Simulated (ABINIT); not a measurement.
Input of an ABINIT 10.8.3 (patched build) run:

File run.abi:

```
# Datasets: one volume each
ndtset 7
getwfk -1
scalecart1 3*0.9795861087
scalecart2 3*0.9864848297
scalecart3 3*0.9932883884
scalecart4 3*1.0000000000
scalecart5 3*1.0066227096
scalecart6 3*1.0131594038
scalecart7 3*1.0196128224

# Pseudopotentials
pp_dirpath "./"
pseudos "Mo.upf, C.upf"

# Structure
acell 3*1.0 Angstrom
rprim
     3.0560497016     0.0000000000     0.0000000000
    -1.5280248508     2.6466166768     0.0000000000
     0.0000000000     0.0000000000     4.6389568500
ntypat 2
znucl 42 6
natom 3
typat 1 1 2
xred
     0.6666666667     0.3333333333     0.7502315700
     0.3333333333     0.6666666667     0.2497684300
     0.0000000000     0.0000000000     0.5000000000

# Plane-wave basis
ecut 41.0

# k points
kptopt 1
ngkpt 10 10 6
nshiftk 1
shiftk 0.0 0.0 0.0

# Exchange and correlation
ixc -116133

# Bands and occupations
nband 20
occopt 3
tsmear 0.00183747

# SCF cycle
nstep 100
tolvrs 1.0e-10

# Output
iomode 3
prtwf 1
prtden 0
prteig 0
prtebands 0
```

Potentials or basis: PseudoDojo NC SR PBEsol v0.4.1 standard.

Run with:

```console
$ abinit run.abi > log 2>&1
```

(1) Estimate the pressure derivative of the bulk modulus.

(2) Estimate the bulk modulus at fixed shape and positions.

## Answers

(1) 4.3.

(2) 320 GPa.

Caveat: pressures at fixed basis lie under the slope of the energies; the cell was scaled at fixed shape and fractional positions, which overstates the stiffness of a crystal with free parameters, most of all of layers and chains.

Timing: the PBEsol equation of state behind this (3 atoms in its input) needed 15 min of wall time on one thread of Arm Neoverse V2. The host was shared with other jobs, which can slow a run.
